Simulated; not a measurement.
Crystal: CrTe2.

```xyz
3
Lattice="3.8633 0.0000 0.0000 -1.9316 3.3457 0.0000 0.0000 0.0000 6.1996" Properties=species:S:1:pos:R:3 pbc="T T T"
Te    1.9316    1.1152    4.6365
Te    0.0000    2.2305    1.5631
Cr    0.0000    0.0000    3.0998
```

The cell is a database's computed one.

* Program: an electronic-structure code
* Task: relaxation of cell and atoms
* Functional: BLYP
* Potentials or basis: built-in PAW
* Cutoff: 420 eV (not typed: the program's choice for these potentials)
* k mesh: 8 × 8 × 5
* Occupations: fermi-dirac, width 0.05 eV
* Spin: collinear spin, ferromagnetic start
* Starting moments: [0.0, 0.0, 3.0] μB

At the start: volume 26.71 Å³/atom.

**Question.** Where does the relaxation end?

**Answer.** It ends after 9 steps and the volume is 30.26 Å³/atom (+13.3 %); space group P-3m1 (No. 164, to 0.05 Å); moment 2.52 μB per cell.

The path:
| step | energy change (eV) | largest force (eV/Å) | volume (Å³) |
| --- | --- | --- | --- |
| 1 | 0.0000 | 0.1405 | 80.13 |
| 2 | -0.0680 | 0.0649 | 91.05 |
| 3 | -0.0781 | 0.0437 | 89.48 |
| 4 | -0.0795 | 0.0224 | 89.22 |
| 5 | -0.0797 | 0.0016 | 89.88 |
| 6 | -0.0845 | 0.0012 | 89.88 |
| 7 | -0.0848 | 0.0001 | 90.47 |
| 8 | -0.0848 | 0.0000 | 90.77 |
| 9 | -0.0850 | 0.0000 | 90.77 |

Final structure:
```
CELL_PARAMETERS angstrom
3.95272 0.00000 0.00000
-1.97636 3.42315 0.00000
0.00000 0.00000 6.70875
ATOMIC_POSITIONS crystal
Te 0.66667 0.33333 0.73043
Te 0.33333 0.66667 0.26957
Cr 0.00000 0.00000 0.50000
```

Caveat: the plane-wave basis is chosen anew once the cell has moved, so the energies of steps on either side of that aren't comparable; this functional lacks dispersion, which binds the layers, so the pressure and a relaxed spacing across them are unreliable; a cell with one magnetic atom can't hold antiferromagnetic order, which such compounds often take; the PAW data sets come from PBE, with cores solved anew for the run's functional, which leaves a small shift of forces and pressure.

Timing: the BLYP cell relaxation behind this (3 atoms in its input) took 82 s on 2 threads of Intel Xeon Platinum 8259CL (Skylake/Cascade Lake), with a peak memory of 0.57 GiB. The command was `dft run input.yaml --threads 2 --pin off --max-ram 5632MiB --backend cpu --events-out ev --progress --plain --runs-dir out`. The host was shared, and the program was a development build.
